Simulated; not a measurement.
Troubleshooting: V2O3

We look at V2O3: a measured crystal structure (space group R-3c), with 10 atoms per cell. Sizeable forces remain on the atoms, so the positions aren't those of the computed minimum. Source: COD entry 1537656; it may be a high-temperature, high-pressure or metastable form.

Method: DFT, PBEsol, PAW, plane waves, scalar-relativistic.

```yaml
crystal:
  lattice:
    - [2.47090735, 1.42657903, 4.66343051]
    - [-2.47090735, 1.42657903, 4.66343051]
    - [0.0, -2.85315805, 4.66343051]
  atoms:
    - { symbol: O, position: [0.95, 0.25, 0.55] }
    - { symbol: O, position: [0.55, 0.95, 0.25] }
    - { symbol: O, position: [0.25, 0.55, 0.95] }
    - { symbol: O, position: [0.05, 0.75, 0.45] }
    - { symbol: O, position: [0.45, 0.05, 0.75] }
    - { symbol: O, position: [0.75, 0.45, 0.05] }
    - { symbol: V, position: [0.35, 0.35, 0.35], spin: 2.0 }
    - { symbol: V, position: [0.15, 0.15, 0.15], spin: -2.0 }
    - { symbol: V, position: [0.65, 0.65, 0.65], spin: -2.0 }
    - { symbol: V, position: [0.85, 0.85, 0.85], spin: 2.0 }
magnetization:
  spin_polarized: true
hamiltonian:
  xc: pbesol
  pseudopotentials: { kind: paw }
basis:
  ecutwfc: 420
kpoints:
  mp_grid: { grid: [4, 4, 4] }
scf:
  occupations: { method: fermi_dirac, width: 0.05 }
  lower_state_search: "off"
  algorithm: density_mixing
  max_iter: 100
  mixing: { algorithm: anderson, ndim: 1, beta: 0.7, preconditioner: kerker }
output:
  forces: true
  stress: true
```

The starting density is a sum of atomic densities.

A semilocal functional without U tends to delocalise d and f electrons, and can give a metal where the real compound is an insulator. Only one magnetic start was run, with no search, so the state need not be the lowest.

The run was started with:
```sh
dft run input.yaml --threads 2 --pin off --max-ram 5120MiB --backend cpu --events-out ev --progress --plain --runs-dir out
```

It took 2.2 min on 2 threads of Arm Neoverse V2, with other jobs on the host, peak memory 0.39 GiB.

```
SCF iter   1: F=—  HF=-14914.676557 eV  |F-HF|=—  |Δ(HF+E_count)|=         —  Δρ=5.85e-2 (↑5.85e-2 ↓5.85e-2)  dr2=9.70e0  dr2_m=8.20e-1  M=0.000 μB ∫|m|=6.753 μB  β_m=0.70  ethr=3.10e-3  ⟨swp⟩=5.4  Hψ=5047  notcnv=0  defer=27
SCF iter   2: F=—  HF=-14914.848281 eV  |F-HF|=—  |Δ(HF+E_count)|=   1.72e-1  Δρ=4.46e-2 (↑4.46e-2 ↓4.46e-2)  dr2=5.17e0  dr2_m=4.36e-1  M=-0.001 μB ∫|m|=6.155 μB  β_m=0.70  ethr=3.10e-3  ⟨swp⟩=3.1  Hψ=3416  notcnv=0  defer=74
SCF iter   3: F=—  HF=-14914.500004 eV  |F-HF|=—  |Δ(HF+E_count)|=   3.48e-1  Δρ=3.02e-2 (↑3.02e-2 ↓3.01e-2)  dr2=3.09e0  dr2_m=1.03e-2  M=0.007 μB ∫|m|=6.377 μB  β_m=0.70  ethr=3.10e-3  ⟨swp⟩=3.0  Hψ=3148  notcnv=0  defer=128
SCF iter   4: F=—  HF=-14914.335222 eV  |F-HF|=—  |Δ(HF+E_count)|=   1.65e-1  Δρ=2.56e-2 (↑2.56e-2 ↓2.47e-2)  dr2=2.04e0  dr2_m=3.62e-2  M=-0.037 μB ∫|m|=6.119 μB  β_m=0.70  ethr=3.10e-3  ⟨swp⟩=3.6  Hψ=3089  notcnv=0  defer=106
SCF iter   5: F=—  HF=-14914.158476 eV  |F-HF|=—  |Δ(HF+E_count)|=   1.77e-1  Δρ=2.19e-2 (↑2.19e-2 ↓1.79e-2)  dr2=1.33e0  dr2_m=1.49e-2  M=0.207 μB ∫|m|=6.277 μB  β_m=0.70  ethr=2.32e-3  ⟨swp⟩=3.0  Hψ=2954  notcnv=0  defer=123
SCF iter   6: F=—  HF=-14914.203004 eV  |F-HF|=—  |Δ(HF+E_count)|=   4.45e-2  Δρ=3.96e-2 (↑3.96e-2 ↓2.76e-2)  dr2=4.04e0  dr2_m=3.22e-1  M=-1.165 μB ∫|m|=6.123 μB  β_m=0.70  ethr=1.51e-3  ⟨swp⟩=2.6  Hψ=3015  notcnv=0  defer=96
SCF iter   7: F=—  HF=-14917.350783 eV  |F-HF|=—  |Δ(HF+E_count)|=    3.15e0  Δρ=1.29e-1 (↑1.25e-1 ↓1.29e-1)  dr2=6.17e1  dr2_m=4.42e0  M=3.995 μB ∫|m|=5.683 μB  β_m=0.70  ethr=1.51e-3  ⟨swp⟩=3.0  Hψ=4069  notcnv=0  defer=99
SCF iter   8: F=—  HF=-14946.624094 eV  |F-HF|=—  |Δ(HF+E_count)|=    2.93e1  Δρ=2.51e-1 (↑2.51e-1 ↓2.16e-1)  dr2=2.37e2  dr2_m=7.42e0  M=-3.570 μB ∫|m|=3.768 μB  β_m=0.70  ethr=1.51e-3  ⟨swp⟩=4.8  Hψ=5195  notcnv=0  defer=63
SCF iter   9: F=—  HF=-14975.614955 eV  |F-HF|=—  |Δ(HF+E_count)|=    2.90e1  Δρ=2.84e-1 (↑2.59e-1 ↓2.84e-1)  dr2=3.30e2  dr2_m=3.78e0  M=2.872 μB ∫|m|=2.932 μB  β_m=0.70  ethr=1.51e-3  ⟨swp⟩=5.0  Hψ=4581  notcnv=0  defer=207
SCF iter  10: F=—  HF=-14979.060863 eV  |F-HF|=—  |Δ(HF+E_count)|=    3.45e0  Δρ=2.67e-1 (↑2.67e-1 ↓2.48e-1)  dr2=2.90e2  dr2_m=2.61e0  M=-2.351 μB ∫|m|=2.406 μB  β_m=0.70  ethr=1.51e-3  ⟨swp⟩=4.5  Hψ=5010  notcnv=0  defer=195
[... 80 iterations left out ...]
SCF iter  91: F=—  HF=-14971.006582 eV  |F-HF|=—  |Δ(HF+E_count)|=   8.51e-3  Δρ=2.45e-1 (↑2.45e-1 ↓2.45e-1)  dr2=2.81e2  dr2_m=2.40e-6  M=0.000 μB ∫|m|=0.003 μB  β_m=0.70  ethr=1.51e-3  ⟨swp⟩=4.9  Hψ=5176  notcnv=0  defer=208
SCF iter  92: F=—  HF=-14970.934538 eV  |F-HF|=—  |Δ(HF+E_count)|=   7.20e-2  Δρ=2.45e-1 (↑2.45e-1 ↓2.45e-1)  dr2=2.81e2  dr2_m=8.20e-6  M=-0.000 μB ∫|m|=0.007 μB  β_m=0.70  ethr=1.51e-3  ⟨swp⟩=4.7  Hψ=4554  notcnv=0  defer=208
SCF iter  93: F=—  HF=-14970.950245 eV  |F-HF|=—  |Δ(HF+E_count)|=   1.57e-2  Δρ=2.45e-1 (↑2.45e-1 ↓2.45e-1)  dr2=2.81e2  dr2_m=1.07e-6  M=0.001 μB ∫|m|=0.001 μB  β_m=0.70  ethr=1.51e-3  ⟨swp⟩=4.2  Hψ=4456  notcnv=0  defer=206
SCF iter  94: F=—  HF=-14971.015428 eV  |F-HF|=—  |Δ(HF+E_count)|=   6.52e-2  Δρ=2.45e-1 (↑2.45e-1 ↓2.45e-1)  dr2=2.81e2  dr2_m=1.01e-5  M=-0.000 μB ∫|m|=0.008 μB  β_m=0.70  ethr=1.51e-3  ⟨swp⟩=4.4  Hψ=4962  notcnv=0  defer=208
SCF iter  95: F=—  HF=-14971.006650 eV  |F-HF|=—  |Δ(HF+E_count)|=   8.78e-3  Δρ=2.45e-1 (↑2.45e-1 ↓2.45e-1)  dr2=2.81e2  dr2_m=2.63e-6  M=0.001 μB ∫|m|=0.003 μB  β_m=0.70  ethr=1.51e-3  ⟨swp⟩=5.0  Hψ=5176  notcnv=0  defer=207
SCF iter  96: F=—  HF=-14970.933601 eV  |F-HF|=—  |Δ(HF+E_count)|=   7.30e-2  Δρ=2.45e-1 (↑2.45e-1 ↓2.45e-1)  dr2=2.81e2  dr2_m=8.23e-6  M=-0.000 μB ∫|m|=0.007 μB  β_m=0.70  ethr=1.51e-3  ⟨swp⟩=4.8  Hψ=4566  notcnv=0  defer=207
SCF iter  97: F=—  HF=-14970.950417 eV  |F-HF|=—  |Δ(HF+E_count)|=   1.68e-2  Δρ=2.45e-1 (↑2.45e-1 ↓2.45e-1)  dr2=2.81e2  dr2_m=1.19e-6  M=0.001 μB ∫|m|=0.001 μB  β_m=0.70  ethr=1.51e-3  ⟨swp⟩=4.2  Hψ=4460  notcnv=0  defer=208
SCF iter  98: F=—  HF=-14971.016470 eV  |F-HF|=—  |Δ(HF+E_count)|=   6.61e-2  Δρ=2.45e-1 (↑2.45e-1 ↓2.45e-1)  dr2=2.81e2  dr2_m=3.19e-7  M=-0.000 μB ∫|m|=0.001 μB  β_m=0.70  ethr=1.51e-3  ⟨swp⟩=11.8  Hψ=14645  notcnv=0
SCF iter  99: F=—  HF=-14971.017652 eV  |F-HF|=—  |Δ(HF+E_count)|=   1.18e-3  Δρ=2.45e-1 (↑2.45e-1 ↓2.45e-1)  dr2=2.81e2  dr2_m=1.50e-7  M=0.000 μB ∫|m|=0.001 μB  β_m=0.70  ethr=1.51e-3  ⟨swp⟩=11.4  Hψ=16399  notcnv=0
SCF iter 100: F=—  HF=-14970.909227 eV  |F-HF|=—  |Δ(HF+E_count)|=   1.08e-1  Δρ=2.45e-1 (↑2.45e-1 ↓2.45e-1)  dr2=2.81e2  dr2_m=4.86e-8  M=-0.000 μB ∫|m|=0.000 μB  β_m=0.70  ethr=1.51e-3  ⟨swp⟩=12.0  Hψ=15352  notcnv=0
did not converge after 100 iterations: dr2 = 2.81e2 (threshold 1.00e-7), under the density mixer `anderson` [...]
```

Problem. What is the cause, and what cures it?

Solution. The residual grows instead of falling: it starts at 9.7e+00 eV and lies around 3e+02 eV in the last third of the run, so the iteration is unstable (each step overshoots). The setting at fault is “linear mixing, β 0.7, Kerker”: with the default settings (MSR1 mixing, preconditioner Kerker) the same cell converges in 17 iterations, antiferromagnetic, site moments V7 1.15, V8 -1.15, V9 -1.15, V10 1.15 μB, total 0.00 μB per cell, no gap on the k-mesh. Simple mixing is stable only while β stays under 2 divided by the largest eigenvalue of the (preconditioned) dielectric matrix; here it overshoots. Changes that cure it: mixing history raised to 8 (19 iterations); a switch to direct minimisation allowed after 20 iterations, with a limit of 100 (61 iterations). Makes the iteration stable but too slow for the limit: β lowered to 0.175 (not converged after 100 iterations). No help: preconditioner removed (cycles, last residual 7e+03 eV).
